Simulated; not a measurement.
## SnPt under changes of volume

One of the cells (19.814 Å³/atom); the others are scaled copies at fixed shape and fractional positions:

```
CELL_PARAMETERS angstrom
4.10140 0.00000 0.00000
-2.05070 3.55192 0.00000
0.00000 0.00000 5.44050
ATOMIC_POSITIONS crystal
Pt 0.00000 0.00000 0.50000
Pt 0.00000 0.00000 0.00000
Sn 0.66667 0.33333 0.75000
Sn 0.33333 0.66667 0.25000
```

* Program: an electronic-structure code
* Functional: PBE
* Potentials or basis: built-in PAW
* Cutoff: 420 eV (not typed: the program's choice for these potentials)
* k mesh: 8 × 8 × 5
* Occupations: fermi-dirac, width 0.05 eV
* Spin: no spin polarisation

| volume (Å³/atom) | energy over the lowest point (meV/atom) | pressure (GPa) |
| --- | --- | --- |
| 18.625 | 122.83 | 19.8 |
| 19.022 | 79.49 | 15.3 |
| 19.418 | ? | ? |
| 19.814 | 23.45 | 7.7 |
| 20.210 | 8.50 | 4.5 |
| 20.607 | 0.96 | 1.7 |
| 21.003 | 0.00 | -0.8 |

Task: What does the run at 19.418 Å³/atom give?

Result: Energy over the lowest point 46.77 meV/atom; pressure 11.3 GPa.

Worked out: A Birch-Murnaghan fit of order 3 (a polynomial in V^(-2/3)) to the other rows has its minimum at 20.86 Å³/atom with B0 = V·E''(V) = 130 GPa and B' = 5.1 at fixed shape and positions, which overstates the stiffness. It gives 46.78 meV/atom at 19.418 Å³/atom, against the run's 46.77, and -dE/dV = 11.3 GPa, against 11.3.

Energies are extrapolated to zero smearing.

Run times: 7 timed runs behind this (PBE single point; inputs of 4 atoms) took 2.3 to 3.4 s of wall time each (median 2.7 s), on 2 threads of Arm Neoverse V1. Launch command: `dft run input.yaml --threads 2 --pin off --max-ram 5120MiB --backend cpu --events-out ev --progress --plain --runs-dir out`. The hosts were shared with other jobs. The program was a development build.
